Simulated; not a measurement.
SrAlGeH (P3m1) from a database structure was relaxed with 3 functionals in a plane-wave code, cell and atoms free, the symmetry of the start kept (meshes: PBE 6×6×6, r2SCAN 6×6×6, PBEsol 6×6×6). No spin polarisation and no zero-point or thermal motion.

The r2SCAN result:
```
Sr Al Ge H
1.0
     4.24130    0.00000    0.00000
    -2.12065    3.67307    0.00000
     0.00000    0.00000    4.98299
Sr Al Ge H
1 1 1 1
Direct
  0.33333 0.66667 0.00022
  0.00000 0.00000 0.45797
  0.66667 0.33333 0.55988
  0.00000 0.00000 0.11113
```

It is trigonal, P3m1 (No. 156); a = 4.241 Å, c = 4.983 Å in the conventional setting, 19.41 Å³ an atom. Sr has 3 H at 2.51 Å and 6 Ge at 3.29–3.71 Å; Al has 1 H at 1.73 Å and 3 Ge at 2.50 Å; Ge has 3 Al at 2.50 Å and 6 Sr at 3.29–3.71 Å; H has 1 Al at 1.73 Å and 3 Sr at 2.51 Å.

Question: Order the functionals by the relaxed volume, smallest first.
A. PBE
B. PBEsol
C. r2SCAN

Answer: B (18.71 Å³/atom), C (19.41 Å³/atom), A (19.63 Å³/atom).

Question: What lattice does PBEsol give?

Answer: a = 4.234 Å, c = 4.823 Å; the volume differs by -3.6 % from r2SCAN's. Sr has 3 H at 2.49 Å and 6 Ge at 3.25–3.63 Å; Al has 1 H at 1.75 Å and 3 Ge at 2.49 Å; Ge has 3 Al at 2.49 Å and 6 Sr at 3.25–3.63 Å (further sites aren't listed).

Question: What lattice does PBE give?

Answer: a = 4.270 Å, c = 4.973 Å; the volume differs by +1.2 % from r2SCAN's. Sr is surrounded by 3 H at 2.52 Å and 6 Ge at 3.30–3.72 Å; Al is surrounded by 1 H at 1.75 Å and 3 Ge at 2.52 Å; Ge is surrounded by 3 Al at 2.52 Å and 6 Sr at 3.30–3.72 Å (further sites aren't listed).

Wall times with 4 atoms in the input: PBE band structure, 10 s; PBE relaxation, 13 s; PBEsol relaxation, 15 s; r2SCAN relaxation, 28 s. They ran on 2 threads of Arm Neoverse V2. Launch command: `dft run input.yaml --threads 2 --pin off --max-ram 2211MiB --backend cpu --events-out ev --progress --plain --runs-dir out`. This isn't a like-for-like benchmark. The hosts were shared, so the times are rough. The program was a development build.
